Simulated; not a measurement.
H in its lowest state found on the top face of a (100) slab of MgB₂ (P6/mmm (No. 191)), 9 planes, outer planes B (top) and B (bottom); 1 a cell of 10.73 Å², its atoms last:

```xyz
10
Lattice="3.0617 0.0000 0.0000 0.0000 3.5045 0.0000 0.0000 0.0000 26.0707" Properties=species:S:1:pos:R:3 pbc="T T T"
B     0.0000    1.7522    8.5000
Mg    1.5308    0.0000    9.3838
B     0.0000    1.7522   10.2677
B     1.5308    1.7522   11.1515
Mg    0.0000    0.0000   12.0438
B     1.5308    1.7522   12.9320
B     0.0000    1.7522   13.8378
Mg    1.5308    0.0000   14.7694
B     0.0000    1.7522   15.4663
H     0.0000    1.7522   16.6672
```

Theory: DFT PBEsol, scalar-relativistic, plane waves, PAW. Plane waves to 420 eV, a k mesh through Γ of 9×8×1 on the computed 10-atom cell and Gaussian smearing (0.10 eV); no spin polarisation. The cell repeats along c with a dipole correction in the vacuum.

The clean top face has a work function of 5.58 eV. Adsorption changes the slab's dipole along +c by Δp = +0.0819 e·Å a cell (+0.39 D an adsorbate).

(1) What change of work function does the Helmholtz equation give?

(2) How does that compare with the calculation?

(3) What does the sign say about the electrons?

Answers

(1) A sheet of dipoles makes a step in an electron's potential energy of −e·Δp/(ε0·A), and e/ε0 = 180.95 eV·Å for Δp in e·Å: −180.95 × (0.0819)/10.73 = -1.38 eV. This is the change of φ(top) − φ(bottom). If the bottom face is unmoved, φ(top) becomes 4.20 eV.

(2) φ(top) changes by -1.30 eV and φ(bottom) by +0.08 eV, so their difference changes by -1.38 eV. The slab is thin enough for the adsorbate to shift the Fermi level against the bottom face too.

(3) The change of dipole points out of the surface, so the work function falls. Electrons move towards the slab, or their spill-out is pushed back. Δp also holds the adsorbate's own dipole and the moves of the surface atoms, so it isn't a charge transfer alone.

Wall-clock times, where recorded: PBEsol cell relaxation (3 atoms), 13 s on one thread of Arm Neoverse V2; PBEsol single point, 27 s on one thread (processor not recorded); PBEsol relaxation (4 runs, 9 to 10 atoms), 3 to 12 min each on one thread (processor not recorded). This isn't a like-for-like benchmark. Some hosts were shared, and the program was a development build.
